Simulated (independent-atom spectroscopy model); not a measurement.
**Rb₃As: ion backscattering**

Material: Rb₃As, density 3.233 g/cm³ (from a cell in the Crystallography Open Database). Simulated ion backscattering from a thin film (Rutherford cross sections with L'Ecuyer screening, mean atomic weights, no energy loss or resonances); ideal resolution, and atoms about as light as the ion give no peak.

Conditions: 2.3 MeV ⁴He ions, scattering angle 120°.

| energy (keV) | assignment | relative intensity | kinematic factor | cross section (b/sr) |
| --- | --- | --- | --- | --- |
| 1959 | As | 26.5 | 0.8518 | 1.88 |
| 1998 | Rb | 100.0 | 0.8688 | 2.37 |
